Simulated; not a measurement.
# Calculated I-127 nuclear quadrupole resonance for SrI2O6

Cell: a computed structure from the Materials Project (it need not be an observed phase), atoms as given.

Space group P2_1 (No. 4); a = 6.1967, b = 5.4476, c = 10.6079 Å, β = 90.56°.

```csv
site,Wyckoff,site symmetry,x,y,z
Sr,2a,1,0.2244,0.0967,0.7421
I3,2a,1,0.2752,0.9945,0.3953
I4,2a,1,0.2701,0.4864,0.0727
O7,2a,1,0.0150,0.3382,0.1144
O8,2a,1,0.1327,0.8118,0.2760
O9,2a,1,0.1473,0.8835,0.5390
O10,2a,1,0.3536,0.3060,0.9360
O11,2a,1,0.4639,0.3386,0.5957
O12,2a,1,0.5519,0.8535,0.8067
```

One atom of each set is listed.

All values are calculated (DFT, r2SCAN, plane waves and PAW, scalar-relativistic, 500 eV cutoff, Γ-centred 4×4×2 k-points, Fermi–Dirac smearing 0.02 eV), not measured.

I-127: I = 5/2, Q = -688.2 mb (year-2017 value). Static lattice, zero field.

(1) At which frequencies do the I-127 NQR lines lie?

## Answers

(1) For I = 5/2 and η = 0 the lines are 3|C_Q|/20 and twice that; η pulls their ratio below 2.

```
site  atoms  V_zz (10²¹ V/m²)  C_Q (MHz)     η  line frequencies (MHz)
  I3      2             -52.0        866  0.07            130.7, 259.5
  I4      2             -51.8        861  0.07            129.8, 258.1
```

At I3 and I4 V_zz stands upright on the plane through its three neighbours (within 3°) in each case.

The largest force is 0.8 eV/Å, so the atoms aren't at the calculated equilibrium and relaxing them would move these values. Without spin–orbit coupling the gradients at and beside I can be off by some per cent, at some sites by more. With these PAW files V_zz is typically within 2 to 3 % of all-electron values, but misses above 10 % occur on I.

Timing: the run behind this (18 atoms in its input) took 2.4 min of wall time on one thread of Arm Neoverse V2. The command was `dft run input.yaml --threads 1 --pin off --max-ram 2560MiB --backend cpu --events-out ev --progress --plain --runs-dir out`. The host was shared with other jobs. The program was a development build.
